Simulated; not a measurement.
Density of states of MgH2O2 (P-3m1, a = 3.159 Å, b = 3.159 Å, c = 4.611 Å, α = 90.00°, β = 90.00°, γ = 120.00°), in states per eV and primitive cell, averaged over bins of 0.3 eV. Theory: DFT PBE+D3(BJ), scalar-relativistic, plane waves, PAW.

Plane waves to 420 eV, a k mesh through Γ of 9×9×6 on the computed 5-atom cell and Gaussian smearing (0.02 eV); no spin polarisation.

The cell is relaxed at this level. The states (both spins) are summed by tetrahedra on a 14×14×9 mesh at the self-consistent density. Energies are bin centres; the table starts no lower than −8 eV and ends at 6 eV, or lower where the solved bands end.

The gap is 4.50 eV at this level, with the zero inside it.

```tsv
E − E_F (eV)	total	O 2p	H 1s	O 2s	Mg 3s
-7.90	2.48	1.85	0.33	0.12	0.16
-7.60	2.25	1.72	0.29	0.16	0.04
-7.30	1.59	1.17	0.22	0.15	0.02
-7.00	1.52	1.10	0.21	0.16	0.02
-6.70	1.39	1.04	0.18	0.13	0.02
-6.40	0.90	0.68	0.12	0.08	0.01
-6.10	0.61	0.46	0.08	0.06	0.01
-5.80	0.39	0.29	0.05	0.03	0.00
-5.50	0.13	0.10	0.01	0.01	0.00
-5.20	0.75	0.62	0.01	0.02	0.09
-4.90	1.10	0.94	0.02	0.02	0.11
-4.60	1.26	1.10	0.01	0.02	0.11
-4.30	2.22	2.03	0.03	0.04	0.08
-4.00	4.06	3.83	0.04	0.04	0.05
-3.70	2.90	2.76	0.02	0.03	0.03
-3.40	4.15	4.02	0.02	0.02	0.02
-3.10	4.00	3.90	0.01	0.01	0.01
-2.80	3.17	3.11	0.00	0.01	0.01
-2.50	2.70	2.66	0.00	0.00	0.00
-2.20	0.34	0.34	0.00	0.00	0.00
-1.90	0.00	0.00	0.00	0.00	0.00
-1.60	0.00	0.00	0.00	0.00	0.00
-1.30	0.00	0.00	0.00	0.00	0.00
-1.00	0.00	0.00	0.00	0.00	0.00
-0.70	0.00	0.00	0.00	0.00	0.00
-0.40	0.00	0.00	0.00	0.00	0.00
-0.10	0.00	0.00	0.00	0.00	0.00
0.20	0.00	0.00	0.00	0.00	0.00
0.50	0.00	0.00	0.00	0.00	0.00
0.80	0.00	0.00	0.00	0.00	0.00
1.10	0.00	0.00	0.00	0.00	0.00
1.40	0.00	0.00	0.00	0.00	0.00
1.70	0.00	0.00	0.00	0.00	0.00
2.00	0.00	0.00	0.00	0.00	0.00
2.30	0.01	0.00	0.00	0.00	0.00
2.60	0.05	0.00	0.01	0.02	0.02
2.90	0.09	0.01	0.02	0.02	0.02
3.20	0.12	0.02	0.04	0.03	0.03
3.50	0.17	0.02	0.05	0.04	0.04
3.80	0.23	0.04	0.08	0.05	0.05
4.10	0.32	0.06	0.13	0.06	0.05
4.40	0.38	0.07	0.15	0.06	0.06
4.70	0.43	0.08	0.18	0.06	0.06
5.00	0.50	0.09	0.22	0.07	0.06
5.30	0.57	0.11	0.26	0.07	0.06
5.60	0.65	0.12	0.30	0.07	0.06
```

The columns after the total are the Löwdin projections on the occupied valence shells of the potentials. The rest of the total lies in shells that are empty in the free atom, which aren't projected, and between the atoms.

Cost: 1 run of about 0.94 core-minutes, on Arm Neoverse V1 (shared hosts).